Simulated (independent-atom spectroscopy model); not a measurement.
**SnP: calculated X-ray and electron spectroscopy data**

Density 5.68 g/cm³ (from a cell in the Crystallography Open Database); formula mass 150 g/mol; mass fractions Sn 79.3 %, P 20.7 %.

**Core-loss edges.** Calculated core-loss signals from Born partial cross sections, each subshell integrated from its own tabulated edge; fine structure, white lines and giant resonances are missing. The tabulated P 2p energy lies about 5 eV above that of elemental phosphorus, near the values of phosphates. Listed are K, p, d and f edges from 35 to 3200 eV; where a pair is split by more than 0.35 of the window only the lower edge is given, and overlap of windows is ignored.

Conditions: 200 keV beam, collection semi-angle 50 mrad, window 100 eV.

| edge (eV) | assignment | relative intensity | cross section (b) |
| --- | --- | --- | --- |
| 84 | Sn N2,3 | 53.8 | 38000 |
| 135 | P L2,3 | 100.0 | 70600 |
| 485 | Sn M4,5 | 20.2 | 14200 |
| 715 | Sn M3 | 1.9 | 1320 |
| 2146 | P K | 0.14 | 100 |

**X-ray optical constants.** Computed refractive index n = 1 − δ + iβ (Henke tables, independent atoms, no near-edge structure). The attenuation length counts photoabsorption alone, and no critical angle is given where β exceeds 0.3 δ.

```csv
hν (eV),δ,β,attenuation length (μm),critical angle (°)
104,4.268e-02,3.087e-02,0.0307,–
392.4,3.035e-03,1.176e-03,0.214,–
541,1.129e-03,1.470e-03,0.124,–
1120,6.959e-04,2.683e-04,0.328,–
1486.7,4.108e-04,1.048e-04,0.633,1.64
2293.2,1.722e-04,3.504e-05,1.23,1.06
5414.7,3.395e-05,6.088e-06,2.99,0.472
8047.8,1.591e-05,1.449e-06,8.46,0.323
11200,8.195e-06,4.213e-07,20.9,0.232
17479.3,3.325e-06,7.805e-08,72.3,0.148
```

The total electron density is 1.49 per Å³.

**Photon attenuation.** Calculated by the mixture rule from the Elam, Ravel and Sieber tables (narrow beam).

| hν (keV) | μ/ρ (cm²/g) | half-value layer (mm) | photo (%) | coherent (%) | incoherent (%) |
| --- | --- | --- | --- | --- | --- |
| 5 | 730.9 | 0.00167 | 99.4 | 0.5 | 0.0 |
| 8.44 | 185.7 | 0.00657 | 98.6 | 1.4 | 0.0 |
| 20 | 18.13 | 0.0673 | 93.8 | 5.7 | 0.5 |
| 50 | 8.588 | 0.142 | 95.5 | 3.1 | 1.4 |
| 100 | 1.368 | 0.892 | 85.5 | 6.0 | 8.6 |
| 200 | 0.2845 | 4.29 | 55.9 | 8.2 | 35.9 |
| 284 | 0.1630 | 7.49 | 36.1 | 7.4 | 56.5 |
| 300 | 0.1518 | 8.04 | 33.3 | 7.1 | 59.5 |
| 356 | 0.1247 | 9.79 | 25.4 | 6.3 | 68.3 |

**Electron mean free paths.** Computed with TPP-2M (inelastic) and free-atom Dirac partial waves (elastic, transport); the effective attenuation length for overlayers is L = λ(1 − 0.738 ω) with albedo ω = λ/(λ + λ_tr). The TPP-2M gap parameter is set to 0, which shortens the paths if the solid is an insulator. Both formulas are extrapolated above 2 keV.

TPP-2M valence count per formula unit: 9; free-electron plasmon energy 16.8 eV.

| energy (eV) | inelastic λ (nm) | elastic (nm) | transport (nm) | albedo | attenuation length (nm) |
| --- | --- | --- | --- | --- | --- |
| 100 | 0.523 | 0.392 | 0.819 | 0.390 | 0.373 |
| 263 | 0.838 | 0.539 | 1.70 | 0.330 | 0.634 |
| 1000 | 2.13 | 1.07 | 6.19 | 0.256 | 1.73 |
| 1200 | 2.45 | 1.19 | 7.76 | 0.240 | 2.02 |
| 2000 | 3.66 | 1.59 | 14.9 | 0.197 | 3.13 |
| 5000 | 7.73 | 2.82 | 54.6 | 0.124 | 7.02 |
| 8000 | 11.5 | 3.87 | 112 | 0.093 | 10.7 |
| 9210 | 12.9 | 4.26 | 138 | 0.085 | 12.1 |
